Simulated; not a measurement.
**GeS2: consecutive steps of a trajectory**

These are results of DFT PBE+D3(BJ), scalar-relativistic, plane waves, PAW, not measurements. The runs took a 420 eV cutoff, a shifted (0.5, 0.5, 0.0 steps) 2×2×1 mesh and Fermi–Dirac smearing (0.33 eV). The mesh is coarse. No spin polarisation.

24 atoms, starting at 1.06 times the perfect crystal's volume (space group P4_2/nmc); Langevin thermostat at 3800 K (friction 0.02 fs⁻¹), fixed cell; 239 steps of 3 fs. The run is short and not equilibrated.

Positions in Å, velocities in 0.01 Å/fs, forces in eV/Å; dE is the potential energy from the first frame shown.

```xyz
24
Lattice="0.0000 -7.1083 0.0000 -7.1083 0.0000 0.0000 0.0000 0.0000 -11.0560" Properties=species:S:1:pos:R:3:v100:R:3:forces:R:3 pbc="T T T" time_fs=240.00 dE_eV=0.0000 T_K=3691
Ge    0.2066   -0.7987   -4.8771   -0.3639    0.5123   -0.4263   -1.1334   -0.4150   -0.1638
Ge    1.0536   -4.7875   -5.7330    0.7152   -0.6125    0.5998   -0.2840    0.4575    1.1106
Ge   -3.8877    0.0555   -5.5195    0.0624   -0.1609   -0.5027    0.9888    0.2364    0.3726
Ge   -2.5247   -3.1262   -6.5433    0.7945   -0.9107   -0.6003    0.3934    0.3289    0.0686
Ge   -1.3010   -2.3695  -11.3099   -0.1205    0.2172   -0.1237   -0.5812   -0.3550    0.1026
Ge   -1.0853   -6.2927  -11.7558    1.0816   -0.3452   -1.2636   -0.1242   -0.3317   -0.2189
Ge   -5.3515   -1.8196  -10.1833   -0.1651    0.7490    0.4472    0.1957    0.6431   -0.8204
Ge   -5.2484   -4.9098  -11.4417   -0.6739   -0.1278    1.3286    0.2432    0.0428    0.4827
S    -3.7862   -1.8751   -0.8441   -0.2351    0.3343    1.0195    0.1705    0.0677    0.3454
S    -2.5309   -4.5016   -1.3298   -0.0332    0.5113    1.1598    0.3831   -0.5950    0.1019
S    -6.5306   -2.1295   -1.9245   -0.4610   -0.5950   -0.6347   -0.2422    0.6385    0.3836
S    -7.2247   -4.7380   -2.2525    1.2214    0.8148   -0.4906   -0.3597   -0.1202   -0.6873
S    -5.4560   -0.5695   -7.2462   -1.8228    2.2325    1.6378    0.0958   -0.2546    1.2687
S    -3.1826   -5.5081   -7.2173    0.5850   -0.4160    0.3843   -0.3977    0.4565    0.8669
S    -8.1060   -1.2236   -7.4504    1.3497    0.2985   -2.1602   -0.0523   -0.7347    0.8547
S    -8.7169   -5.9735   -8.9490    0.2666    0.9800   -0.5672   -0.1668    0.4601   -0.6193
S    -2.2823   -0.3751   -3.9072   -0.7415   -1.4186    0.3019    0.4018   -0.3620   -0.6632
S    -1.2002   -4.1716   -4.0899    1.4178    1.4577    0.4173    0.1712   -0.0528   -0.8796
S    -4.9796    1.2214   -3.5634    0.2417   -0.6386    0.9984   -0.2604    0.1270   -1.3748
S    -5.1112   -3.5314   -3.5324    0.8147   -0.4066   -1.4330    0.2068   -0.2302   -0.5933
S    -2.6336   -0.5174  -10.0095   -0.8046   -1.3178   -0.5775    0.3282    0.4235   -0.1436
S    -2.6385   -4.0739   -9.7625   -1.6928   -0.1416   -0.1430    0.3433   -0.2805    0.7919
S    -5.4167    0.5442   -9.7719    0.8382    1.4184    0.6116   -0.5251   -0.3309    0.0420
S    -6.1849   -3.6835   -9.2796    0.6162    0.3318   -0.4302    0.2054    0.1805   -0.6279
24
Lattice="0.0000 -7.1083 0.0000 -7.1083 0.0000 0.0000 0.0000 0.0000 -11.0560" Properties=species:S:1:pos:R:3:v100:R:3:forces:R:3 pbc="T T T" time_fs=243.00 dE_eV=0.0841 T_K=3609
Ge    0.1941   -0.7823   -4.8919   -0.4712    0.5795   -0.5619   -1.0432   -0.4395   -0.1141
Ge    1.0749   -4.8058   -5.7101    0.6997   -0.6019    0.9267   -0.2476    0.5302    1.1284
Ge   -3.8839    0.0510   -5.5310    0.1958   -0.1403   -0.2576    1.0630    0.2639    0.5802
Ge   -2.4975   -3.1549   -6.5591    1.0189   -1.0047   -0.4510    0.3531    0.2816    0.0722
Ge   -1.3058   -2.3616  -11.3216   -0.1926    0.3149   -0.6577   -0.4598   -0.3996    0.1268
Ge   -1.0583   -6.2991  -11.7869    0.7148   -0.0810   -0.8096   -0.1972   -0.1892   -0.2644
Ge   -5.3633   -1.7929  -10.1686   -0.6215    1.0300    0.5311    0.1754    0.7024   -0.8322
Ge   -5.2704   -4.9121  -11.4063   -0.7906   -0.0224    1.0284    0.3141    0.2188    0.3003
S    -3.7893   -1.8694   -0.8123    0.0237    0.0475    1.0980    0.1016    0.1388    0.2539
S    -2.5268   -4.4850   -1.2924    0.3101    0.5931    1.3379    0.3938   -0.6333    0.1836
S    -6.5524   -2.1470   -1.9378   -0.9956   -0.5709   -0.2437   -0.2769    0.7101    0.4913
S    -7.1933   -4.7198   -2.2670    0.8736    0.3993   -0.4700   -0.3850   -0.1486   -0.6268
S    -5.5050   -0.5060   -7.2040   -1.4534    1.9975    1.1734   -0.0590   -0.3990    1.1694
S    -3.1642   -5.5123   -7.2088    0.6448    0.1410    0.1784   -0.3491    0.5046    0.7814
S    -8.0743   -1.2109   -7.5174    0.7693    0.5555   -2.3103   -0.0457   -0.6365    0.8087
S    -8.7097   -5.9458   -8.9694    0.2090    0.8743   -0.7905   -0.2249    0.5175   -0.6182
S    -2.3071   -0.4140   -3.8905   -0.9171   -1.1743    0.8114    0.3238   -0.2963   -0.7515
S    -1.1596   -4.1287   -4.0705    1.2831    1.3975    0.8730    0.0617   -0.1427   -0.9079
S    -4.9718    1.2022   -3.5333    0.2797   -0.6333    1.0037   -0.2443    0.2281   -1.3873
S    -5.0882   -3.5507   -3.5839    0.7215   -0.8878   -2.0045    0.3606   -0.3883   -0.6899
S    -2.6513   -0.5533  -10.0287   -0.3805   -1.0729   -0.7043    0.2770    0.4115   -0.1764
S    -2.6858   -4.0733   -9.7754   -1.4473    0.1717   -0.7250    0.5054   -0.3936    0.7325
S    -5.3979    0.5924   -9.7564    0.4159    1.7870    0.4301   -0.4355   -0.4879    0.2175
S    -6.1638   -3.6714   -9.2880    0.7828    0.4656   -0.1182    0.0386    0.0470   -0.4775
24
Lattice="0.0000 -7.1083 0.0000 -7.1083 0.0000 0.0000 0.0000 0.0000 -11.0560" Properties=species:S:1:pos:R:3:v100:R:3:forces:R:3 pbc="T T T" time_fs=246.00 dE_eV=0.1971 T_K=3873
Ge    0.1844   -0.7625   -4.9091   -0.1694    0.7411   -0.5794   -0.9144   -0.4321   -0.1092
Ge    1.0937   -4.8226   -5.6882    0.5577   -0.5183    0.5345   -0.2090    0.5538    1.1202
Ge   -3.8723    0.0455   -5.5372    0.5790   -0.2262   -0.1541    1.0437    0.3155    0.6695
Ge   -2.4654   -3.1788   -6.5703    1.1192   -0.5926   -0.2963    0.2973    0.2477    0.1013
Ge   -1.3173   -2.3579  -11.3405   -0.5685   -0.0740   -0.5992   -0.2422   -0.4018    0.1261
Ge   -1.0364   -6.3041  -11.8142    0.7424   -0.2495   -1.0138   -0.2157   -0.0946   -0.2566
Ge   -5.3872   -1.7635  -10.1532   -0.9769    0.9278    0.4954    0.1106    0.7202   -0.8601
Ge   -5.2904   -4.9136  -11.3786   -0.5430   -0.0785    0.8176    0.3386    0.4328    0.0891
S    -3.7893   -1.8748   -0.7752   -0.0249   -0.4016    1.3687   -0.0144    0.2265    0.1505
S    -2.5112   -4.4663   -1.2513    0.7285    0.6513    1.4072    0.3626   -0.6597    0.2673
S    -6.5835   -2.1566   -1.9472   -1.0795   -0.0655   -0.3787   -0.3186    0.7822    0.6422
S    -7.1684   -4.7101   -2.2880    0.7858    0.2429   -0.9316   -0.3975   -0.1875   -0.5661
S    -5.5468   -0.4450   -7.1685   -1.3349    2.0599    1.1898   -0.1895   -0.5367    1.1086
S    -3.1388   -5.5091   -7.2053    1.0534    0.0761    0.0481   -0.3019    0.5342    0.6965
S    -8.0616   -1.1842   -7.5869    0.0787    1.2229   -2.3240   -0.0029   -0.5363    0.7708
S    -8.7111   -5.9184   -8.9965   -0.3041    0.9495   -1.0134   -0.2205    0.5501   -0.5587
S    -2.3385   -0.4441   -3.8684   -1.1820   -0.8289    0.6585    0.2682   -0.2404   -0.8012
S    -1.1249   -4.0862   -4.0492    1.0239    1.4370    0.5481   -0.0527   -0.2234   -0.9515
S    -4.9681    1.1891   -3.4969   -0.0338   -0.2354    1.4251   -0.2429    0.3655   -1.3917
S    -5.0721   -3.5740   -3.6519    0.3640   -0.6734   -2.5331    0.5630   -0.5518   -0.7667
S    -2.6626   -0.5861  -10.0511   -0.3723   -1.1159   -0.7869    0.1871    0.4230   -0.2036
S    -2.7301   -4.0660   -9.8045   -1.5026    0.3092   -1.2178    0.6087   -0.5222    0.6159
S    -5.3822    0.6439   -9.7404    0.6365    1.6393    0.6476   -0.3265   -0.6995    0.4403
S    -6.1324   -3.6650   -9.2892    1.3011   -0.0413    0.0452   -0.1311   -0.0654   -0.3327
24
Lattice="0.0000 -7.1083 0.0000 -7.1083 0.0000 0.0000 0.0000 0.0000 -11.0560" Properties=species:S:1:pos:R:3:v100:R:3:forces:R:3 pbc="T T T" time_fs=249.00 dE_eV=0.2993 T_K=3426
Ge    0.1842   -0.7378   -4.9290    0.1569    0.9091   -0.7512   -0.7824   -0.4388   -0.0975
Ge    1.1044   -4.8366   -5.6724    0.1564   -0.4125    0.5124   -0.2116    0.5858    0.9745
Ge   -3.8510    0.0372   -5.5371    0.8384   -0.3240    0.1551    0.9708    0.3657    0.6765
Ge   -2.4345   -3.1967   -6.5794    0.9391   -0.5971   -0.3084    0.2384    0.1990    0.1439
Ge   -1.3310   -2.3563  -11.3576   -0.3450    0.1842   -0.5430    0.0354   -0.3493    0.1075
Ge   -1.0168   -6.3103  -11.8423    0.5625   -0.1598   -0.8556   -0.2120   -0.0121   -0.2240
Ge   -5.4190   -1.7417  -10.1412   -1.1442    0.5233    0.3015   -0.0591    0.6767   -0.8201
Ge   -5.3069   -4.9189  -11.3523   -0.5624   -0.2720    0.9273    0.2995    0.6180   -0.1145
S    -3.7929   -1.8776   -0.7344   -0.2256    0.2183    1.3452   -0.1069    0.2944    0.0225
S    -2.4937   -4.4443   -1.2093    0.4373    0.8189    1.3961    0.3182   -0.7095    0.3518
S    -6.6205   -2.1590   -1.9593   -1.3882   -0.0874   -0.4209   -0.3334    0.8250    0.7833
S    -7.1557   -4.6954   -2.3156    0.0548    0.7343   -0.9013   -0.4097   -0.2253   -0.4891
S    -5.5869   -0.3883   -7.1313   -1.3406    1.7173    1.2833   -0.2808   -0.6808    1.0353
S    -3.1133   -5.5097   -7.2016    0.6507   -0.1198    0.1977   -0.2517    0.5758    0.6270
S    -8.0618   -1.1446   -7.6503   -0.0905    1.4219   -1.9041    0.0689   -0.4498    0.7142
S    -8.7160   -5.8884   -9.0335   -0.0192    1.0545   -1.4479   -0.1784    0.5655   -0.4781
S    -2.3633   -0.4713   -3.8525   -0.4731   -0.9819    0.4045    0.2067   -0.1896   -0.7869
S    -1.0953   -4.0461   -4.0402    0.9468    1.2308    0.0496   -0.1982   -0.2827   -0.9886
S    -4.9704    1.1824   -3.4584   -0.1199   -0.2076    1.1466   -0.2169    0.4865   -1.3797
S    -5.0573   -3.5952   -3.7237    0.6313   -0.7432   -2.2526    0.7882   -0.6443   -0.7291
S    -2.6682   -0.6128  -10.0701   -0.0059   -0.6604   -0.4796    0.1020    0.4550   -0.2185
S    -2.7723   -4.0593   -9.8449   -1.3081    0.1318   -1.4847    0.6758   -0.6590    0.4695
S    -5.3627    0.6894   -9.7172    0.6679    1.3815    0.9062   -0.2213   -0.9297    0.6673
S    -6.1007   -3.6696   -9.2723    0.8099   -0.2646    1.0837   -0.2414   -0.0763   -0.2473
24
Lattice="0.0000 -7.1083 0.0000 -7.1083 0.0000 0.0000 0.0000 0.0000 -11.0560" Properties=species:S:1:pos:R:3:v100:R:3:forces:R:3 pbc="T T T" time_fs=252.00 dE_eV=0.3721 T_K=2964
Ge    0.1921   -0.7128   -4.9473    0.3721    0.7518   -0.4659   -0.6841   -0.4597   -0.0472
Ge    1.1032   -4.8459   -5.6584   -0.2403   -0.2108    0.4195   -0.2471    0.6434    0.7722
Ge   -3.8305    0.0233   -5.5359    0.5277   -0.6035   -0.0761    0.9005    0.4291    0.6224
Ge   -2.4071   -3.2127   -6.5840    0.8876   -0.4754    0.0011    0.1749    0.1352    0.1875
Ge   -1.3444   -2.3568  -11.3725   -0.5423   -0.2179   -0.4505    0.3165   -0.2360    0.1094
Ge   -1.0038   -6.3162  -11.8722    0.3091   -0.2312   -1.1392   -0.2047    0.0199   -0.1507
Ge   -5.4583   -1.7230  -10.1339   -1.4781    0.7254    0.1889   -0.2609    0.6002   -0.7644
Ge   -5.3249   -4.9265  -11.3310   -0.6368   -0.2313    0.4944    0.2350    0.7373   -0.2522
S    -3.7944   -1.8776   -0.6881    0.1271   -0.2166    1.7400   -0.2008    0.3381   -0.1157
S    -2.4759   -4.4222   -1.1751    0.7421    0.6500    0.8819    0.2178   -0.7692    0.3992
S    -6.6589   -2.1579   -1.9672   -1.1672    0.1613   -0.1017   -0.2967    0.8490    0.8745
S    -7.1594   -4.6738   -2.3353   -0.2987    0.7045   -0.4112   -0.3411   -0.2629   -0.4140
S    -5.6315   -0.3381   -7.0916   -1.6381    1.6205    1.3599   -0.3467   -0.8270    0.8972
S    -3.0995   -5.5084   -7.1978    0.2655    0.2108    0.0541   -0.2059    0.6109    0.5978
S    -8.0684   -1.1079   -7.7034   -0.3452    1.0299   -1.6375    0.1504   -0.3783    0.6544
S    -8.7161   -5.8514   -9.0807    0.0165    1.4140   -1.6974   -0.1383    0.5920   -0.4136
S    -2.3826   -0.4906   -3.8458   -0.8133   -0.3050    0.0399    0.1764   -0.1646   -0.7193
S    -1.0672   -4.0163   -4.0359    0.9157    0.7543    0.2318   -0.3834   -0.3047   -1.0773
S    -4.9655    1.1790   -3.4294    0.4468   -0.0143    0.7840   -0.2015    0.5860   -1.3573
S    -5.0477   -3.6150   -3.7797    0.0198   -0.5760   -1.4749    0.9953   -0.6732   -0.6107
S    -2.6685   -0.6277  -10.0859   -0.0197   -0.3301   -0.5769    0.0577    0.4985   -0.2080
S    -2.8061   -4.0480   -9.8955   -0.9486    0.6141   -1.8914    0.7119   -0.8184    0.3605
S    -5.3419    0.7207   -9.6929    0.7252    0.6931    0.7220   -0.1302   -1.1041    0.8506
S    -6.0746   -3.6731   -9.2478    0.9215    0.0287    0.5534   -0.2951   -0.0416   -0.1954
24
Lattice="0.0000 -7.1083 0.0000 -7.1083 0.0000 0.0000 0.0000 0.0000 -11.0560" Properties=species:S:1:pos:R:3:v100:R:3:forces:R:3 pbc="T T T" time_fs=255.00 dE_eV=0.4508 T_K=3045
Ge    0.2043   -0.6895   -4.9664    0.4427    0.8026   -0.8016   -0.6689   -0.5122    0.0699
Ge    1.1001   -4.8552   -5.6440    0.0321   -0.4076    0.5375   -0.3328    0.7664    0.5072
Ge   -3.8214    0.0125   -5.5347    0.0774   -0.1154    0.1543    0.8862    0.5248    0.5247
Ge   -2.3783   -3.2265   -6.5801    1.0321   -0.4435    0.2562    0.1196    0.0772    0.2342
Ge   -1.3565   -2.3616  -11.3841   -0.2588   -0.0978   -0.3240    0.6088   -0.0329    0.1471
Ge   -0.9971   -6.3188  -11.9044    0.1365    0.0556   -1.0042   -0.1670   -0.0104   -0.0452
Ge   -5.4978   -1.7025  -10.1261   -1.1623    0.6415    0.3296   -0.4323    0.4781   -0.7250
Ge   -5.3396   -4.9362  -11.3125   -0.3421   -0.4121    0.7366    0.1677    0.8390   -0.3666
S    -3.7898   -1.8872   -0.6434    0.1711   -0.4209    1.2330   -0.3377    0.4071   -0.2220
S    -2.4503   -4.4020   -1.1456    0.9580    0.6893    1.0832    0.0471   -0.8371    0.3316
S    -6.6954   -2.1476   -1.9649   -1.2649    0.5230    0.2590   -0.2399    0.8658    0.9139
S    -7.1649   -4.6467   -2.3438   -0.0561    1.1008   -0.1515   -0.2214   -0.2987   -0.3562
S    -5.6734   -0.2849   -7.0463   -1.1524    1.9218    1.6432   -0.3494   -1.0018    0.6316
S    -3.0896   -5.5018   -7.1931    0.3992    0.2322    0.2540   -0.1569    0.6244    0.5829
S    -8.0785   -1.0780   -7.7521   -0.3288    0.9679   -1.6133    0.2054   -0.3432    0.6075
S    -8.7075   -5.8048   -9.1328    0.5584    1.6878   -1.7727   -0.1385    0.6055   -0.3734
S    -2.4039   -0.5060   -3.8548   -0.6052   -0.7217   -0.6356    0.1856   -0.1840   -0.6079
S    -1.0454   -3.9988   -4.0323    0.5293    0.4127    0.0082   -0.5745   -0.2998   -1.1534
S    -4.9474    1.1791   -3.4048    0.7592    0.0235    0.8621   -0.2044    0.6664   -1.3090
S    -5.0450   -3.6372   -3.8238    0.1704   -0.9066   -1.4559    1.2061   -0.6532   -0.4228
S    -2.6755   -0.6354  -10.1036   -0.4454   -0.1862   -0.6018    0.0750    0.5280   -0.1890
S    -2.8336   -4.0349   -9.9567   -0.8844    0.2545   -2.1888    0.7137   -0.9954    0.3509
S    -5.3231    0.7389   -9.6743    0.5327    0.5132    0.5291   -0.0571   -1.2370    1.0219
S    -6.0456   -3.6776   -9.2257    1.0136   -0.3216    0.9208   -0.3346    0.0231   -0.1526
```

Question: What is the next frame? The thermostat's random kicks make it one of many possible.

Answer:
```xyz
24
Lattice="0.0000 -7.1083 0.0000 -7.1083 0.0000 0.0000 0.0000 0.0000 -11.0560" Properties=species:S:1:pos:R:3:v100:R:3:forces:R:3 pbc="T T T" time_fs=258.00 dE_eV=0.5797 T_K=2629
Ge    0.2166   -0.6683   -4.9869    0.3723    0.6069   -0.5649   -0.7513   -0.6289    0.2742
Ge    1.1011   -4.8605   -5.6263    0.0346    0.0597    0.6345   -0.5070    0.9639    0.1051
Ge   -3.8166    0.0159   -5.5293    0.2425    0.3481    0.2040    0.8789    0.5849    0.4233
Ge   -2.3544   -3.2418   -6.5765    0.5629   -0.5737   -0.0163    0.0714    0.0143    0.2740
Ge   -1.3617   -2.3719  -11.3904   -0.0777   -0.5787   -0.0950    0.8339    0.2690    0.2389
Ge   -0.9919   -6.3217  -11.9342    0.2084   -0.2473   -0.9823   -0.1243   -0.0251    0.0560
Ge   -5.5324   -1.6917  -10.1152   -1.1423    0.0735    0.3964   -0.5250    0.3708   -0.6980
Ge   -5.3496   -4.9506  -11.2916   -0.3306   -0.5455    0.6513    0.1009    0.9883   -0.5661
S    -3.7814   -1.9003   -0.6124    0.3794   -0.4487    0.8357   -0.4813    0.5135   -0.2348
S    -2.4191   -4.3779   -1.1186    1.1146    0.9138    0.7058   -0.1219   -0.9880    0.0937
S    -6.7331   -2.1321   -1.9559   -1.2481    0.5114    0.3375   -0.1681    0.8737    0.8938
S    -7.1653   -4.6076   -2.3488    0.0313    1.5086   -0.1821   -0.1420   -0.3197   -0.3033
S    -5.7128   -0.2290   -7.0058   -1.4746    1.7955    1.0415   -0.2851   -1.2060    0.2420
S    -3.0747   -5.4968   -7.1888    0.5939    0.1012    0.0317   -0.1100    0.6229    0.5689
S    -8.0840   -1.0462   -7.7956   -0.0312    1.1537   -1.2920    0.2705   -0.3137    0.5568
S    -8.6919   -5.7557   -9.1753    0.4806    1.5837   -1.0661   -0.1712    0.5535   -0.3817
S    -2.4208   -0.5278   -3.8734   -0.5222   -0.7337   -0.5955    0.2304   -0.2190   -0.4921
S    -1.0273   -3.9764   -4.0361    0.6755    1.0830   -0.2652   -0.7408   -0.2956   -1.1571
S    -4.9316    1.1838   -3.3786    0.2974    0.2924    0.8870   -0.1796    0.7213   -1.2171
S    -5.0386   -3.6735   -3.8644    0.2679   -1.5078   -1.2357    1.4795   -0.5733   -0.1231
S    -2.6867   -0.6372  -10.1099   -0.3019    0.0694    0.1851    0.1431    0.5319   -0.2147
S    -2.8547   -4.0260  -10.0156   -0.5272    0.3310   -1.7305    0.6578   -1.1124    0.5165
S    -5.3042    0.7537   -9.6602    0.7259    0.4695    0.4182    0.0111   -1.4238    1.2521
S    -6.0119   -3.6896   -9.2019    1.2311   -0.4773    0.6633   -0.3698    0.0976   -0.1074
```

Cost: 1 run of about 66 core-minutes (earlier runs that led there not counted), on Arm Neoverse V2 (shared hosts).